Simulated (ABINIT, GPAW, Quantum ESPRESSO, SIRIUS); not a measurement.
# One calculation of InRh, 4 ways

```xyz
2
Lattice="3.1960 0.0000 0.0000 0.0000 3.1960 0.0000 0.0000 0.0000 3.1960" Properties=species:S:1:pos:R:3 pbc="T T T"
In    1.5980    1.5980    1.5980
Rh    0.0000    0.0000    0.0000
```

Alike in all runs: task single point; functional PBEsol; k mesh 8 × 8 × 8; occupations fermi-dirac, width 0.05 eV; no spin polarisation; no spin-orbit coupling. Pressure is positive in compression and, in plane waves, holds the error of the finite cutoff.

```tsv
program and potentials	plane-wave cutoff (eV)	notes	band gap (eV)	pressure (GPa)
ABINIT, PseudoDojo NC SR PBEsol v0.4.1 standard	1197	15 valence electrons an atom on average	no gap	-0.64
Quantum ESPRESSO, GBRV 1.5 PBEsol	762	14 valence electrons an atom on average	no gap	-1.81
GPAW, PAW data sets generated for this functional	600	14 valence electrons an atom on average	no gap	-0.45
SIRIUS, PseudoDojo 0.4.1 PBEsol standard (scalar relativistic)	1202	15 valence electrons an atom on average	no gap	-0.63
```

None finds a gap. The pressure spans -1.81 (Quantum ESPRESSO, GBRV 1.5 PBEsol) to -0.45 GPa (GPAW, PAW data sets generated for this functional).

Differences between rows come from potentials, basis sets and numerical settings, since the functional is the same but for its coding. Runs on potential files found faulty are left out.

Wall times with 2 atoms in the input: PBEsol single point in Quantum ESPRESSO, 29 s on 2 MPI ranks. Time covers all that its run computed. The hosts were shared, so the times are rough. Quantum ESPRESSO was version 7.5.
